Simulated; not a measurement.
**Deforming ZrRh**

```
CELL_PARAMETERS angstrom
3.29500 0.00000 0.00000
0.00000 3.29500 0.00000
0.00000 0.00000 3.29500
ATOMIC_POSITIONS crystal
Zr 0.50000 0.50000 0.50000
Rh 0.00000 0.00000 0.00000
```

Atom numbers follow the list: Zr1, Rh2.

The cell is COD entry 1523579, as deposited and not checked against the literature; nothing was relaxed.

Spin polarisation is left out, and whether a magnetic state lies lower isn't shown here.

Level of theory: DFT, PBE, all-electron LAPW, scalar-relativistic.

Sampling and basis: a Γ-centred 11×11×11 k mesh, Fermi–Dirac smearing of 0.05 eV, basis error target 1 meV/atom, no spin polarisation.

The unchanged cell is at 0.10 GPa, so energy changes include a term −P ΔV where the volume moves.

In a metal, stresses and small energies carry noise from the k mesh.

x, y and z are the Cartesian axes of the cell as listed; fractional coordinates follow a strain, and an engineering shear is twice the off-diagonal strain component.

(1) With this change (x and y strained by -1.5 %, z held), what becomes of the energy and stress?

(2) With this change (z strained by +3 % at fixed volume), what becomes of the energy and stress?

(3) With this change (atom 2 (Rh) moved by (0.0173, 0.0173, 0.0173) Å), what becomes of the energy and stress and forces?

(4) What force constant does this one finite step give for Rh2 along its displacement (all its periodic images move with it)?

Results:

(1) Energy change +9 meV/atom; stress change (xx, yy, zz, yz, xz, xy) 5.30, 5.30, 5.15, 0.00, 0.00, 0.00 GPa, compression positive.

(2) Energy change +2 meV/atom; stress change (xx, yy, zz, yz, xz, xy) 0.34, 0.34, -1.32, 0.00, 0.00, 0.00 GPa, compression positive.

(3) Energy change under 1 meV/atom; stress change (xx, yy, zz, yz, xz, xy) 0.04, 0.04, 0.04, 0.01, 0.01, 0.01 GPa, compression positive; change of the force on Rh2 (-0.069, -0.069, -0.069) eV/Å.

(4) k = −ΔF·u/|u|² = 3.98 eV/Å², so the force pulls the atom back.

Timing: 4 timed runs behind this (inputs of 2 atoms) needed 31 to 86 s of wall time each, on one thread of Arm Neoverse V1 (where recorded). Launch command of the longest: `dft run input.yaml --threads 1 --pin off --max-ram 2048MiB --backend cpu --events-out ev --progress --plain --runs-dir out`. Some hosts were shared, and the program was a development build.
